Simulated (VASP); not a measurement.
Write the native input for VASP 6.6.1 that does the following.

| Property | Result |
| --- | --- |
| Task | single point |
| Functional | PBE |
| Potentials or basis | VASP PAW PBE potentials, release 64 (Ta_pv, C) |
| Cutoff | 520 eV |
| k mesh | 10 × 10 × 10 |
| Occupations | fermi-dirac, width 0.05 eV |
| Spin | no spin polarisation |
| Further INCAR settings | ALGO = Normal; EDIFF = 1e-07; NBANDS = 14 |

The structure of TaC lies in POSCAR:

```
TaC
1.0
    0.0000000000      2.2230000000      2.2230000000
    2.2230000000      0.0000000000      2.2230000000
    2.2230000000      2.2230000000      0.0000000000
Ta C
1 1
Direct
    0.0000000000      0.0000000000      0.0000000000
    0.5000000000      0.5000000000      0.5000000000
```

These files were run (other wordings do the same):

INCAR

```
PREC = Accurate ; ENCUT = 520
EDIFF = 1E-7 ; ISMEAR = -1
SIGMA = 0.05 ; LREAL = False
LASPH = True ; NELM = 60
ALGO = Normal ; ISIF = 2
LWAVE = False ; LCHARG = False
GGA = PE ; NBANDS = 14
```

KPOINTS

```
Automatic mesh
0
Gamma
  10 10 10
```

Potentials or basis: VASP PAW PBE potentials, release 64 (Ta_pv, C).

The run is started by

```sh
$ cat potpaw_PBE.64/Ta_pv/POTCAR potpaw_PBE.64/C/POTCAR > POTCAR
$ mpirun -np 1 vasp_std > vasp.out
```

Results of the run:

```
Pressure               : 7.3 GPa
Band gap on the k mesh : none (metal or under the smearing width)
```

Run time: 7.2 s on 1 thread of Intel(R) Xeon(R) Platinum 8488C (Sapphire Rapids), on a shared host, peak memory 0.14 GiB.
